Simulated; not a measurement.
## Calculated gradients around a point defect for HfO2 with an O vacancy

Defect: an O vacancy, cell charge +2, 47 atoms; a supercell of HfO2 (baddeleyite type, P2_1/c) built from a COD entry, with the ions relaxed around the defect (PBE).

```
Hf O
1.0
    -5.97666    5.18570    5.21387
     4.25934   -5.18570    5.21387
     5.97666    5.18570   -5.21387
Hf O
16 31
Cartesian
  1.2828 0.2228 1.1249
  0.3857 0.1966 6.3318
  1.1539 5.5132 0.9334
  6.4006 0.1902 1.0528
  3.5982 2.7213 1.4565
  -1.6807 7.9935 1.5214
  -2.4801 2.8209 6.7252
  -1.6538 2.8146 1.5210
  3.1245 5.0518 4.2532
  3.8534 4.9521 -1.0662
  2.9828 -0.2330 4.1198
  -2.0892 4.9805 4.1213
  0.7229 2.2752 3.7554
  5.9441 -2.7903 3.7082
  6.7569 2.3569 -1.5309
  5.9546 2.4238 3.6749
  6.9740 -1.2536 2.5178
  1.9029 -1.2871 2.5093
  1.0167 -1.2585 7.7294
  2.8563 1.3225 0.0961
  1.9306 1.3194 5.3358
  2.8027 6.5721 0.0604
  7.9525 1.3609 0.0975
  2.3689 1.3098 2.7135
  -2.7284 6.4450 2.7122
  2.2629 6.1076 2.6708
  3.2489 6.4472 -2.5002
  1.4781 3.8529 4.9969
  2.2593 3.8504 0.0415
  1.4403 -1.3451 5.1099
  -3.6933 3.8698 5.1046
  0.1394 1.8298 1.7781
  -0.7921 1.7266 7.0210
  0.0808 7.0248 1.7358
  5.2779 1.7663 1.7294
  4.6226 4.3385 0.8210
  -0.5124 9.5948 0.9331
  -1.3489 4.3293 6.0492
  -0.5002 4.3711 0.8287
  3.9879 3.4482 3.3534
  5.0041 3.3943 -1.7315
  4.1664 -1.7826 3.4625
  -0.9021 3.4560 3.4292
  -0.3846 0.8100 4.3981
  4.8267 -4.3318 4.4305
  5.6266 0.8343 -0.8276
  4.7188 0.9123 4.3206
```

Sites (sets of like atoms) are named by element and the number of their first atom in this list.

The vacancy sits at fractional position (0.6191, 0.4644, 0.6034).

Level of theory: DFT, PBE, plane waves and PAW (field gradients read without the response of the frozen cores, which leaves them typically 4 to 6 % off), scalar-relativistic, 420 eV cutoff, Γ-centred 3×4×3 k-points, Fermi–Dirac smearing 0.01 eV, cell charge +2.

C_Q = eQV_zz/h, which is 24.18 MHz for Q = 1 b and V_zz = 10²¹ V/m²; η = (V_xx − V_yy)/V_zz.

Moments used: Q(17O) = -25.58 mb; Q(177Hf) = 3365 mb.

Question: What gradients do the nuclei at and around the defect feel?

Answer: The run is not spin-polarised.

```csv
site,atoms alike,distance (Å),to the next image (Å),V_zz (10²¹ V/m²),η,C_Q (MHz)
O26,1,2.22,7.04,2.64,0.40,-1.63
O40,1,2.32,6.77,4.63,0.83,-2.86
Hf5,1,2.34,7.17,33.6,0.75,2730
Hf3,1,2.35,6.22,33.2,0.56,2704
Hf13,1,2.38,7.17,30.2,0.56,2460
Hf9,1,2.42,6.13,-9.28,0.92,-755
O29,1,2.49,7.42,2.49,0.39,-1.54
O28,1,2.53,7.43,1.72,0.39,-1.06
O24,1,2.67,6.77,-2.68,0.67,1.66
Hf2,1,4.91,5.55,13.28,0.30,1081
O30,1,5.38,5.74,-0.99,0.81,0.611
```

The nearest sites are listed, then the nearest (where missing) and the farthest of each element: 11 of 47 sites, with |V_zz| up to 22.0 on the others.

In the pure host the sites of Hf and O aren't cubic and carry a gradient already, which isn't given here, so their values aren't the defect's effect alone.

The defect repeats with the cell of 47 atoms, so it feels its images. O30 lies about as near to a second image as to the first, so V_zz and η there (zeros too) aren't those beside a lone defect. A uniform background compensates the cell's charge. Without spin–orbit coupling the gradients at and beside Hf can be off by some per cent, at some sites by more. The cell keeps the host's lattice, and with the defect in it the PBE pressure is 8 GPa (in a charged cell this depends on the convention for the mean potential). Where η is near 1 the sign of V_zz means little.

The run behind this (47 atoms in its input) took 38 min of wall time on 4 threads of Arm Neoverse N1, with a peak memory of 6.5 GiB. The command was `dft run input.yaml --threads 4 --pin off --max-ram 8192MiB --backend cpu --events-out ev --progress --plain --runs-dir out`. The machine was shared, and the program was a development build.
